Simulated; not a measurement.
The system is HgO.

```xyz
6
Lattice="3.7473 0.0000 0.0000 -1.8737 3.2453 0.0000 0.0000 0.0000 8.8990" Properties=species:S:1:pos:R:3 pbc="T T T"
Hg   -0.4397    0.7616    2.9663
Hg    0.8794    0.0000    5.9327
Hg    1.4340    2.4837    0.0000
O    -1.0400    1.8014    7.4159
O     2.0800    0.0000    1.4832
O     0.8336    1.4439    4.4495
```

The cell comes from a database or a generator and needn't be the stable form of this composition.

* Program: an electronic-structure code
* Task: single point
* Functional: PBE
* Potentials or basis: built-in PAW
* Cutoff: 420 eV (not typed: the program's choice for these potentials)
* k mesh: 8 × 8 × 3
* Occupations: fermi-dirac, width 0.05 eV
* Spin: no spin polarisation

On this cell: pressure -1.5 GPa; largest force 0.329 eV/Å; band gap on the k mesh 1.30 eV, indirect (least direct gap 1.39 eV).

The same run follows on a disturbed copy (atoms moved at random, drawn with an rms of 0.05 Å):

```xyz
6
Lattice="3.7473 0.0000 0.0000 -1.8737 3.2453 0.0000 0.0000 0.0000 8.8990" Properties=species:S:1:pos:R:3 pbc="T T T"
Hg   -0.4209    0.7081    2.9722
Hg    0.8226    0.0225    5.9639
Hg    1.4387    2.4581   -0.0238
O    -1.0393    1.7545    7.4033
O     2.0563    0.0142    1.5123
O     0.8345    1.4526    4.4102
```

Problem. What does the disturbed cell give?

Solution. The energy moves by +13.4 meV/atom; pressure -2.2 GPa; largest force 0.980 eV/Å; band gap on the k mesh 1.28 eV, indirect (least direct gap 1.37 eV).

Forces in eV/Å, atoms in the order of the input:
```
Hg  -0.108  0.069 -0.115
Hg   0.151  0.113 -0.470
Hg  -0.434  0.232  0.761
O   -0.170  0.418 -0.132
O    0.664 -0.305 -0.652
O   -0.102 -0.527  0.609
```

Stress tensor (GPa, compression positive):
```
-1.25  0.63  0.96
 0.63 -2.03  0.49
 0.96  0.49 -3.33
```

Caveats: odd divisions of the mesh miss points on the zone boundary, where band edges often lie, so the gap on the mesh can be too wide; spin-orbit coupling is left out, which moves the levels of the heavy elements.

A k mesh can miss the band edges.

Cost: of two timed runs behind this (PBE single point; inputs of 6 atoms), the shorter took 5.2 s of wall time and the longer 29 s, on 2 threads of Arm Neoverse V1. Launch command: `dft run input.yaml --threads 2 --pin off --max-ram 5120MiB --backend cpu --events-out ev --progress --plain --runs-dir out`. The hosts were shared, and the program was a development build.
